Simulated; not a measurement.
Crystal: YCl.

```
Y Cl
1.0
     1.87615    1.08320    9.17500
    -1.87615    1.08320    9.17500
     0.00000   -2.16639    9.17500
Y Cl
2 2
Direct
  0.78317 0.78317 0.78317
  0.21683 0.21683 0.21683
  0.61170 0.61170 0.61170
  0.38830 0.38830 0.38830
```

| Property | Result |
| --- | --- |
| Program | unnamed code |
| Task | single point |
| Functional | PBE |
| Potentials or basis | built-in PAW |
| Cutoff | 420 eV (not typed: the program's choice for these potentials) |
| k mesh | 8 × 8 × 8 |
| Occupations | fermi-dirac, width 0.05 eV |
| Spin | no spin polarisation |

On this cell: pressure 1.7 GPa; largest force 0.152 eV/Å; band gap on the k mesh none (metal or under the smearing width).

The same run follows on a disturbed copy (atoms moved at random, drawn with an rms of 0.05 Å):

```
CELL_PARAMETERS angstrom
1.87615 1.08320 9.17500
-1.87615 1.08320 9.17500
0.00000 -2.16639 9.17500
ATOMIC_POSITIONS crystal
Y 0.78234 0.79048 0.77464
Y 0.21594 0.20762 0.22601
Cl 0.59925 0.61394 0.62591
Cl 0.38084 0.40450 0.37857
```

Q: What changes?

A: The energy (extrapolated to zero smearing) moves by +0.4 meV/atom; pressure 1.3 GPa; largest force 0.236 eV/Å; band gap on the k mesh none (metal or under the smearing width).

Forces on the atoms (eV/Å):
```
Y   -0.036 -0.028  0.066
Y   -0.082  0.022  0.220
Cl   0.063  0.021 -0.095
Cl   0.055 -0.015 -0.192
```

Stress tensor (GPa, compression positive):
```
 0.58  0.06 -0.04
 0.06  0.96  0.18
-0.04  0.18  2.44
```

Of two timed runs behind this (PBE single point; inputs of 4 atoms), the shorter needed 4.2 s of wall time and the longer 28 s, on 2 threads of Arm Neoverse V1. Launch command: `dft run input.yaml --threads 2 --pin off --max-ram 5120MiB --backend cpu --events-out ev --progress --plain --runs-dir out`. The hosts were shared with other jobs. The program was a development build.
